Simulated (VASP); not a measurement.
Input of a VASP 6.6.1 run:

INCAR

```
PREC = Accurate ; ENCUT = 520
EDIFF = 1E-6 ; ISMEAR = 0
SIGMA = 0.05 ; LREAL = F
LASPH = T ; NELM = 100
ALGO = Normal ; ISIF = 2
LWAVE = F ; LCHARG = T
GGA = PE ; LELF = T
LVHAR = T ; NBANDS = 11
```

The input KPOINTS:

```
regular mesh
0
Gamma
  10 10 10
```

The input POSCAR:

```
MgTe
1.0
   -0.0891718566      2.9723952200      2.9723952200
    2.8832233634      0.0000000000      2.8832233634
    2.9723952200      2.9723952200     -0.0891718566
Mg Te
1 1
Direct
    0.0000000000      0.0000000000      0.0000000000
    0.5000000000      0.5000000000      0.5000000000
```

Potentials or basis: VASP PAW PBE potentials, release 64 (Mg, Te).

Command:

```bash
$ cat potpaw_PBE.64/Mg/POTCAR potpaw_PBE.64/Te/POTCAR > POTCAR
$ mpirun -np 1 vasp_std > vasp.out
```

Problem. Estimate the band gap on the k mesh.

Solution. 0.07 eV, indirect (least direct gap 1.82 eV).

Problem. Estimate the pressure.

Solution. 0.7 GPa.

Stress tensor (GPa, compression positive):
```
0.80 0.00 1.84
0.00 0.59 0.00
1.84 0.00 0.80
```

Caveat: spin-orbit coupling is left out, which moves the levels of the heavy elements. A k mesh can miss the band edges.

Run time: the PBE single point behind this (2 atoms in its input) took 35 s of wall time on one MPI rank of Intel Xeon 6975P-C (Granite Rapids). The host was shared with other jobs, which can slow a run.
